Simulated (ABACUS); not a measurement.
# CuO (Tenorite) (Cc) in ABACUS: equation of state

How stiff is CuO (Tenorite) in PBEsol, and what volume does it want? The cell is scaled to several volumes.

Program: ABACUS 3.10.1. These are calculated values, not measurements. Logs are shortened: lines on timing, memory, paths and dates and some standing lists are left out, and cuts for length are marked.

## Step 1: The structure

Symmetry: Cc, No. 9, monoclinic system. Conventional cell: a = 4.689 Å, b = 3.427 Å, c = 5.132 Å, α = 90.00°, β = 99.65°, γ = 90.00°. Cu (site symmetry 1) has 4 O at 1.91 to 2.02 Å as nearest neighbours. O (site symmetry 1) is surrounded by 4 Cu at 1.91 to 2.02 Å.

## Step 2: Equation of state, PBEsol, 9.55 Å³/atom (volume scaled by 0.94)

Input file INPUT:

```
INPUT_PARAMETERS
suffix              CuO
calculation         scf
basis_type          pw
pseudo_dir          ./
symmetry            1
dft_functional      pbesol
ecutwfc             92
pseudo_rcut         7
nspin               1
nbands              30
ks_solver           dav
smearing_method     fd
smearing_sigma      0.00367493
scf_thr             1e-08
scf_nmax            100
mixing_type         broyden
mixing_beta         0.7
cal_force           1
cal_stress          1
kpar                4
```

Input file STRU:

```
ATOMIC_SPECIES
Cu 63.5460 Cu.upf
O 15.9990 O.upf

LATTICE_CONSTANT
1.8897261246

LATTICE_VECTORS
2.2967865698 -1.6784228387 0.0000000000
2.2967865698 1.6784228387 0.0000000000
-0.8429870921 0.0000000000 4.9561536082

ATOMIC_POSITIONS
Direct

Cu
0.0
2
0.4968000000 0.0032000000 0.5000000000 1 1 1
0.0032000000 0.4968000000 0.0000000000 1 1 1

O
0.0
2
0.4056000000 0.5714000000 0.7537000000 1 1 1
0.5714000000 0.4056000000 0.2537000000 1 1 1
```

Input file KPT:

```
K_POINTS
0
Gamma
10 10 5 0 0 0
```

Potentials or basis: PseudoDojo NC SR 0.4.1 PBEsol standard, plane waves.

Run with:

```bash
$ OMP_NUM_THREADS=1 mpirun -np 4 abacus > log
```

running log:

```text
ABACUS v3.10.1

               Atomic-orbital Based Ab-initio Computation at UStc

 ------------------------------------------------------------------------------------

 READING GENERAL INFORMATION
                           global_out_dir = OUT.CuO/
                           global_in_card = INPUT
                               pseudo_dir = ./
                              orbital_dir =
                                    DSIZE = 4
                                    GSIZE = 1

 READING UNITCELL INFORMATION
                                    ntype = 2
                  lattice constant (Bohr) = 1.88973
              lattice constant (Angstrom) = 1

 READING ATOM TYPE 1
                               atom label = Cu
                      L=0, number of zeta = 1
                      L=1, number of zeta = 1
                      L=2, number of zeta = 1
             number of atom for this type = 2

 READING ATOM TYPE 2
                               atom label = O
                      L=0, number of zeta = 1
                      L=1, number of zeta = 1
                      L=2, number of zeta = 1
             number of atom for this type = 2

                        TOTAL ATOM NUMBER = 4
DIRECT COORDINATES
    atom                   x                   y                   z     mag                  vx                  vy                  vz
taud_Cu1            0.4968000000        0.0032000000        0.5000000000  0.0000        0.0000000000        0.0000000000        0.0000000000
taud_Cu2            0.0032000000        0.4968000000        0.0000000000  0.0000        0.0000000000        0.0000000000        0.0000000000
taud_O1            0.4056000000        0.5714000000        0.7537000000  0.0000        0.0000000000        0.0000000000        0.0000000000
taud_O2            0.5714000000        0.4056000000        0.2537000000  0.0000        0.0000000000        0.0000000000        0.0000000000

                          Volume (Bohr^3) = 257.866
                             Volume (A^3) = 38.2117

 Lattice vectors: (Cartesian coordinate: in unit of a_0)
             +2.29679            -1.67842                  +0
             +2.29679            +1.67842                  +0
            -0.842987                  +0            +4.95615
 Reciprocal vectors: (Cartesian coordinate: in unit of 2 pi/a_0)
            +0.217695           -0.297899          +0.0370276
            +0.217695           +0.297899          +0.0370276
                   -0                  -0           +0.201769
 The esolver type has been set to : ksdft_pw

                PAO radial cut off (Bohr) = 7

 Read in pseudopotential file is Cu.upf
                     pseudopotential type = NC
          exchange-correlation functional = PBESOL
                 nonlocal core correction = 1
                        valence electrons = 19
                                     lmax = 2
                           number of zeta = 4
                     number of projectors = 6
                           L of projector = 0
[... 5 lines left out ...]
                PAO radial cut off (Bohr) = 7

 Read in pseudopotential file is O.upf
                     pseudopotential type = NC
          exchange-correlation functional = PBESOL
                 nonlocal core correction = 1
                        valence electrons = 6
                                     lmax = 2
                           number of zeta = 2
                     number of projectors = 5
                           L of projector = 0
                           L of projector = 0
                           L of projector = 1
                           L of projector = 1
                           L of projector = 2
     initial pseudo atomic orbital number = 28

 SETUP THE ELECTRONS NUMBER
            electron number of element Cu = 19
      total electron number of element Cu = 38
             electron number of element O = 6
       total electron number of element O = 12
            AUTOSET number of electrons:  = 50
                           occupied bands = 25
                                   NBANDS = 30
                                   NLOCAL = 36

%%%%%%%%%%%%%%%%%%%%%%%%%%%%%%%%%%%%%%%%%%%%%%%%%%%%%%%%%%%%%%%%%%%%%%%%%%%%%%%%%%%%%%%%%%%%%%%%%%%%%%%%%%
 Warning: the number of valence electrons in pseudopotential > 11 for Cu: [Ar] 3d10 4s1
 Pseudopotentials with additional electrons can yield (more) accurate outcomes, but may be less efficient.
 If you're confident that your chosen pseudopotential is appropriate, you can safely ignore this warning.
%%%%%%%%%%%%%%%%%%%%%%%%%%%%%%%%%%%%%%%%%%%%%%%%%%%%%%%%%%%%%%%%%%%%%%%%%%%%%%%%%%%%%%%%%%%%%%%%%%%%%%%%%%

 SETUP THE PLANE WAVE BASIS
 energy cutoff for charge/potential (unit:Ry) = 368
            fft grid for charge/potential = [ 36, 36, 60 ]
                        fft grid division = [ 1, 1, 1 ]
        big fft grid for charge/potential = [ 36, 36, 60 ]
                                     nbxx = 77760
                                     nrxx = 77760

 SETUP PLANE WAVES FOR CHARGE/POTENTIAL
                    number of plane waves = 30751
                         number of sticks = 809

 PARALLEL PW FOR CHARGE/POTENTIAL
     PROC   COLUMNS(POT)             PW
        1            809          30751
 --------------- sum -------------------
        1            809          30751
                            number of |g| = 7990
                                  max |g| = 33.2878
                                  min |g| = 0

----------- Double Check Mixing Parameters Begin ------------
mixing_type: broyden
mixing_beta: 0.7
mixing_gg0: 1
mixing_gg0_min: 0.1
mixing_ndim: 8
----------- Double Check Mixing Parameters End ------------

 LATTICE VECTORS: (CARTESIAN COORDINATE: IN UNIT OF A0)
             +2.29679            -1.67842                  +0
             +2.29679            +1.67842                  +0
            -0.842987                  +0            +4.95615
                       right hand lattice = 1
                                   NORM_A = 2.8447
                                   NORM_B = 2.8447
                                   NORM_C = 5.02733
                           ALPHA (DEGREE) = 97.7808
                           BETA  (DEGREE) = 97.7808
                           GAMMA (DEGREE) = 72.3164

 The lattice vectors have been changed (STRU_SIMPLE.cif)

(for optimal symmetric configuration:)
                             BRAVAIS TYPE = 13
                     BRAVAIS LATTICE NAME = 13. Monoclinic A (base-center)
                                    ibrav = 13
                                    IBRAV = 13
                                  BRAVAIS = BASE CENTERED MONOLINIC CELL
                       LATTICE CONSTANT A = 4.59357
                                B/A RATIO = 0.73077
                                C/A RATIO = 2.11275
                                COS(BETA) = -0.859773
Original cell was already a primitive cell.
                        ROTATION MATRICES = 4
              PURE POINT GROUP OPERATIONS = 1
                   SPACE GROUP OPERATIONS = 2
                              POINT GROUP = C_1
                                       C2 = 0
                                       C3 = 0
                                       C4 = 0
                                       C6 = 0
                                       S1 = 1
                                       S3 = 0
                                       S4 = 0
                                       S6 = 0
               POINT GROUP IN SPACE GROUP = C_1h

 SETUP K-POINTS
                                    nspin = 1
                   Input type of k points = Monkhorst-Pack(Gamma)
                                   nkstot = 500
                       right hand lattice = 1
(for reciprocal lattice: )
                             BRAVAIS TYPE = 13
                     BRAVAIS LATTICE NAME = 13. Monoclinic A (base-center)
                                    ibrav = 13
                       right hand lattice = 1
(for k-lattice: )
                             BRAVAIS TYPE = 13
                     BRAVAIS LATTICE NAME = 13. Monoclinic A (base-center)
                                    ibrav = 13
                       right hand lattice = 1
                        ROTATION MATRICES = 4
                               nkstot_ibz = 141
K-POINTS REDUCTION ACCORDING TO SYMMETRY
     IBZ    DIRECT_X    DIRECT_Y    DIRECT_Z  WEIGHT  ibz2bz
       1  0.00000000  0.00000000  0.00000000  0.0020       0
       2  0.10000000  0.00000000  0.00000000  0.0080       1
       3  0.20000000  0.00000000  0.00000000  0.0080       2
       4  0.30000000  0.00000000  0.00000000  0.0080       3
       5  0.40000000  0.00000000  0.00000000  0.0080       4
       6  0.50000000  0.00000000  0.00000000  0.0040       5
[... 22 lines left out ...]
      29  0.50000000  0.40000000  0.00000000  0.0080      45
      30 -0.40000000  0.40000000  0.00000000  0.0040      46
[... 111 further k points ...]

                               nkstot now = 141
[... K-POINTS DIRECT COORDINATES: 141 rows ...]

           k-point number in this process = 36
       minimum distributed K point number = 35
[... stars of the k points ...]

[... K-POINTS CARTESIAN COORDINATES: 36 rows ...]

[... K-POINTS DIRECT COORDINATES: 36 rows ...]

 SETUP PLANE WAVES FOR WAVE FUNCTIONS
     energy cutoff for wavefunc (unit:Ry) = 92
              fft grid for wave functions = [ 36, 36, 60 ]
                    number of plane waves = 4847
                         number of sticks = 237

 PARALLEL PW FOR WAVE FUNCTIONS
     PROC   COLUMNS(POT)             PW
        1            237           4847
 --------------- sum -------------------
        1            237           4847

 SETUP NONLOCAL PSEUDOPOTENTIALS IN PLANE WAVE BASIS
 Cu non-local projectors:
 projector 1 L=0
 projector 2 L=0
 projector 3 L=1
 projector 4 L=1
 projector 5 L=2
 projector 6 L=2
 O non-local projectors:
 projector 1 L=0
 projector 2 L=0
 projector 3 L=1
 projector 4 L=1
 projector 5 L=2
      TOTAL NUMBER OF NONLOCAL PROJECTORS = 62

 Init Non-Local PseudoPotential table :
 Init Non-Local-Pseudopotential done.

                                     npwx = 3866

 Make real space PAO into reciprocal space.
       max mesh points in Pseudopotential = 701
     dq(describe PAO in reciprocal space) = 0.01
                                    max q = 1155

 number of pseudo atomic orbitals for Cu is 4
WARNING: norm of atomic wavefunction # 3 of atomic type Cu is 0.999944, renormalized
WARNING: norm of atomic wavefunction # 4 of atomic type Cu is 0.996041, renormalized

 number of pseudo atomic orbitals for O is 2
WARNING: norm of atomic wavefunction # 2 of atomic type O is 0.999978, renormalized

 -------------------------------------------
 SELF-CONSISTENT
 -------------------------------------------
                                 init_chg = atomic

 PW ALGORITHM --------------- ION=   1  ELEC=   1--------------------------------

 Density error is 1.95312828443
                          Error Threshold = 0.01
----------------------------------------------------------
     Energy           Rydberg                 eV
----------------------------------------------------------
 E_KohnSham     -822.5220968007      -11190.9872473967
 E_Harris       -848.2474567374      -11540.9987256371
 E_Fermi        1.1341962969         15.4315322887
----------------------------------------------------------
[... 87 lines left out ...]
 Density error is 1.30338179572e-09
                          Error Threshold = 6.21295460992e-11
----------------------------------------------------------
     Energy           Rydberg                 eV
----------------------------------------------------------
 E_KohnSham     -823.6068469965      -11205.7460309660
 E_KS(sigma->0) -823.6061666163      -11205.7367739185
 E_Harris       -823.6060541262      -11205.7352434128
 E_band         -58.1807234815       -791.5893531105
 E_one_elec     -471.8182778974      -6419.4169999521
 E_Hartree      264.0509879968       3592.5979992859
 E_xc           -108.8706282001      -1481.2608883612
 E_Ewald        -506.9675681353      -6897.6476278435
 E_entropy(-TS) -0.0013607604        -0.0185140951
 E_descf        0.0000000000         0.0000000000
 E_exx          0.0000000000         0.0000000000
 E_Fermi        1.0060276882         13.6877089055
----------------------------------------------------------

 charge density convergence is achieved
 final etot is -11205.746031 eV
 EFERMI = 13.687708906 eV

 STATE ENERGY(eV) AND OCCUPATIONS    NSPIN == 1
 1/36 kpoint (Cartesian) = 0.0000 0.0000 0.0000 (3863 pws)
       1       -98.7365     0.00400000
       2       -98.7355     0.00400000
       3       -56.4731     0.00400000
       4       -56.4731     0.00400000
       5       -56.4372     0.00400000
       6       -56.4250     0.00400000
[... 182 lines left out ...]
      29        20.7970    1.42081e-64
      30        24.9535        0.00000

[... levels at 30 further k points ...]

------------------------------------------------------------------------------------------
 TOTAL-FORCE (eV/Angstrom)
------------------------------------------------------------------------------------------
                       Cu1        -0.7512079356        -0.4338566474         0.2968879518
                       Cu2        -0.7512079356         0.4338566474         0.2968879518
                        O1         0.7512079356        -0.2202587906        -0.2968879518
                        O2         0.7512079356         0.2202587906        -0.2968879518
------------------------------------------------------------------------------------------

----------------------------------------------------------------
 TOTAL-STRESS (KBAR)
----------------------------------------------------------------
        93.2755422218        -0.0000000000       -28.5079264764
         0.0000000000        90.6098705070        -0.0000000000
       -28.5079264764        -0.0000000000        97.9364752039
----------------------------------------------------------------
 TOTAL-PRESSURE: 93.940629 KBAR

 --------------------------------------------
 !FINAL_ETOT_IS -11205.7460309660200437 eV
 --------------------------------------------
```

Run time: 3.5 min. Hardware: 4 MPI ranks of AMD EPYC, shared host; peak memory 0.68 GiB.

Results:

```
Free energy            : -11205.7460 eV
Pressure               : 9.4 GPa
Largest force          : 0.917 eV/Å
Band gap on the k mesh : none (metal or under the smearing width)
```

Caveat: the run has no spin polarisation; semilocal functionals often make such compounds metallic where correlation or magnetic order opens a gap, which also shifts bond lengths.

[end of part 1 of 2]
